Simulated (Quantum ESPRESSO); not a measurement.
## BW under changes of volume

One of the cells (10.376 Å³/atom); the others are scaled copies at fixed shape and fractional positions:

```
CELL_PARAMETERS angstrom
1.58091 -4.24112 0.00000
1.58091 4.24112 0.00000
0.00000 0.00000 3.09513
ATOMIC_POSITIONS crystal
W 0.14461 0.85539 0.25000
W 0.85539 0.14461 0.75000
B 0.43898 0.56102 0.25000
B 0.56102 0.43898 0.75000
```

The cell comes from a database or a generator and needn't be the stable form of this composition.

| Property | Result |
| --- | --- |
| Program | Quantum ESPRESSO 7.5 |
| Functional | PBEsol |
| Potentials or basis | PseudoDojo 0.4.1 SR PBEsol standard |
| Cutoff | 1034 eV |
| Density cutoff | 4136 eV |
| k mesh | 9 × 9 × 9 |
| Occupations | fermi-dirac, width 0.05 eV |
| Spin | no spin polarisation |

```tsv
volume (Å³/atom)	energy over the lowest point (meV/atom)	pressure (GPa)	largest force (eV/Å)
9.754	31.90	21.0	0.226
9.961	?	?	?
10.169	0.30	3.9	0.091
10.376	0.00	-3.4	0.045
10.584	8.70	-10.0	0.027
10.791	25.50	-15.9	0.081
10.999	49.60	-21.3	0.132
```

Task: What does the run at 9.961 Å³/atom give?

Result: Energy over the lowest point 10.56 meV/atom; pressure 12.0 GPa; largest force 0.156 eV/Å.

Worked out: A Birch-Murnaghan fit of order 3 (a polynomial in V^(-2/3)) to the other rows has its minimum at 10.28 Å³/atom with B0 = V·E''(V) = 361 GPa and B' = 4.2 at fixed shape and positions, which overstates the stiffness. It gives 10.59 meV/atom at 9.961 Å³/atom, against the run's 10.56, and -dE/dV = 12.1 GPa, against 12.0.

Energies are extrapolated to zero smearing.

Run times: 7 timed runs behind this (PBEsol single point; inputs of 4 atoms) took 2.9 to 4.1 min of wall time each (median 3.4 min), on one thread of Arm Neoverse V1. Launch command: `OMP_NUM_THREADS=1 pw.x -in pw.in > pw.out`. The hosts were shared with other jobs.
